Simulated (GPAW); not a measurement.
KBr:

```
Br K
1.0
     0.00000    3.30000    3.30000
     3.30000    0.00000    3.30000
     3.30000    3.30000    0.00000
Br K
1 1
Cartesian
  3.3000 3.3000 3.3000
  0.0000 0.0000 0.0000
```

```yaml
Program: GPAW 26.7.0
Task: relaxation of cell and atoms
Functional: RPBE
Potentials_or_basis: the program's PAW data sets (release 1.2.1) made for this functional
Cutoff: 600 eV
Basis: pw
k_mesh: 7 × 7 × 7
Occupations: fermi-dirac, width 0.05 eV
Spin: no spin polarisation
```

At the start: pressure 2.1 GPa; volume 35.94 Å³/atom.

Problem. Where does the relaxation end?

Solution. Over 4 steps the energy falls by 31.8 meV/atom and the volume is 41.31 Å³/atom (+14.9 %); space group Fm-3m (No. 225, to 0.05 Å).

The path:
| step | energy change (eV) | largest force (eV/Å) | pressure (GPa) | volume (Å³) |
| --- | --- | --- | --- | --- |
| 1 | 0.0000 | 0.0000 | 2.10 | 71.87 |
| 2 | -0.0092 | 0.0000 | 1.91 | 72.60 |
| 3 | -0.0624 | 0.0000 | 0.23 | 81.18 |
| 4 | -0.0637 | 0.0000 | 0.03 | 82.61 |

Final structure:
```xyz
2
Lattice="0.0000 3.4568 3.4568 3.4568 0.0000 3.4568 3.4568 3.4568 0.0000" Properties=species:S:1:pos:R:3 pbc="T T T"
Br    3.4568    3.4568    3.4568
K     0.0000    0.0000    0.0000
```

Caveat: the real-space grid changes only in steps as the cell moves; the volume moved by +15 % from the deposited cell, more than functionals usually miss.

Cost: the RPBE cell relaxation behind this (2 atoms in its input) took 50 s of wall time on one thread of Arm Neoverse V2. The host was shared with other jobs, which can slow a run.
